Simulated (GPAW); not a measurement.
Runs of GPAW 26.7.0 on Ru. It takes space group P6_3/mmc (No. 194, hexagonal). Conventional cell: a = 2.706 Å, b = 2.706 Å, c = 4.282 Å, α = 90.00°, β = 90.00°, γ = 120.00°. Ru (site symmetry -6m2) is surrounded by 12 Ru at 2.65 to 2.71 Å. 

| task | level | potentials or basis | spin | cell | band path | band points | spin axis theta (degrees) | spin axis phi (degrees) | soc after scf | gap on the mesh (eV) | pressure (GPa) | V0 of scaled cells (Å³/atom) | relaxed volume (Å³/atom) | B0 (GPa) |
| --- | --- | --- | --- | --- | --- | --- | --- | --- | --- | --- | --- | --- | --- | --- |
| band structure | SOGGA | PAW data sets generated in the run's folder for this functional, pw | SOC, no magnetisation | as given | GMKGALHA,LM,KH | 100 | 90 | 0 | second variation | - | (b) | - | - | - |
| relaxation of cell and atoms | OLYP | PAW data sets generated in the run's folder for this functional, pw | off | relaxed | - | - | - | - | - | none | 0.1 | - | 13.48 | - |
| equation of state | LDA | JTH PAW 2.0, LDA, pw | off | as given | - | - | - | - | - | - | - | 13.06 | - | 365 |
| equation of state | C09-vdW | GPAW PAW data sets (gpaw-data 1.2.1), pw | off | as given | - | - | - | - | - | - | - | 13.56 | - | 327 |
| relaxation of cell and atoms | PBEsol+D3(BJ) | PAW data sets generated in the run's folder for this functional, pw | off | relaxed | - | - | - | - | - | none | 0.4 | - | 12.98 | - |
| equation of state | LDA | PAW data sets generated in the run's folder for this functional, pw | off | as given | - | - | - | - | - | - | - | 13.01 | - | 363 |
| equation of state | LDA | the program's PAW data sets (release 1.2.1) made for this functional, other valence, pw | off | as given | - | - | - | - | - | - | - | 13.47 | - | (a) |

Alike in all rows: k mesh 8 × 8 × 5; cutoff (eV) 600; smearing fermi-dirac 0.05 eV.

**Question.** Estimate the missing entries.

**Answer.** (a) 367; (b) -7.8.

Caveats: the cell was scaled at fixed shape and fractional positions, which overstates the stiffness of a crystal with free parameters, most of all of layers and chains (some runs); the real-space grid changes only in steps as the cell moves (some runs); spin-orbit coupling was added after a scalar SCF, so levels and gaps hold it while energy, forces, pressure and moments don't (some runs); this program's spin-orbit splittings come out too wide for heavy elements (some runs); the program truncates these outside data sets (some runs); the PAW data sets were made with another functional, which shifts forces and pressure a little (some runs); pairwise dispersion overbinds metals, which lowers pressure and volume (some runs).

A k mesh can miss the band edges, and rows without SOC leave out spin-orbit coupling on Ru.

A gap of «none» marks a metal or a gap under the smearing width.

Runs at the PBE level aren't shown here.

Wall times with 2 atoms in the input: SOGGA band structure, 37 s; OLYP cell relaxation, 39 s; PBEsol+D3(BJ) cell relaxation, 43 s; LDA equation of state (3 runs), 56 to 74 s each; C09-vdW equation of state, 82 s. They ran on one thread of Intel Xeon Platinum 8259CL (Skylake/Cascade Lake) or Intel Xeon Platinum 8488C (Sapphire Rapids). The times give a sense of scale, and aren't a controlled comparison. The hosts were shared, so the times are rough.
